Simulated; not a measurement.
**Si: the effect of functional**

The system is Si.

```
Si
1.0
     3.80560    0.00000    0.00000
    -1.90280    3.29575    0.00000
     0.00000    0.00000    6.29012
Si
4
Cartesian
  1.9028 1.0986 5.8938
  0.0000 2.1972 2.7487
  1.9028 1.0986 3.5414
  0.0000 2.1972 0.3963
```

This isn't the form of Si at room conditions, which is diamond.

The cell isn't the ideal one: volume scaled by 0.98.

Alike in all runs:

| Property | Result |
| --- | --- |
| Program | unnamed code |
| Task | single point |
| Potentials or basis | all-electron LAPW, scalar-relativistic |
| Basis error allowed | 0.002 eV/atom |
| k mesh | 8 × 8 × 4 |
| Occupations | fermi-dirac, width 0.05 eV |
| Spin | no spin polarisation |

Question: One run gave: gap on the mesh 0.26 eV; pressure 1.5 GPa. Which functional did it use?
A. LDA
B. PBEsol
C. r2SCAN

Answer: B.

| functional | cutoff | gap on the mesh (eV) | pressure (GPa) |
| --- | --- | --- | --- |
| LDA | 202 eV (chosen from the basis error) | 0.28 | -0.2 |
| PBEsol | 201 eV (chosen from the basis error) | 0.26 | 1.5 |
| r2SCAN | 201 eV (chosen from the basis error) | 0.56 | 2.3 |

A k mesh can miss the band edges.

Wall-clock times with 4 atoms in the input: LDA single point, 1.6 s; PBEsol single point, 1.8 s; r2SCAN single point, 2 s. They ran on 2 threads of AMD EPYC 9R45 (Zen 5). Each time covers all that its run computed. The hosts were shared, and the program was a development build.
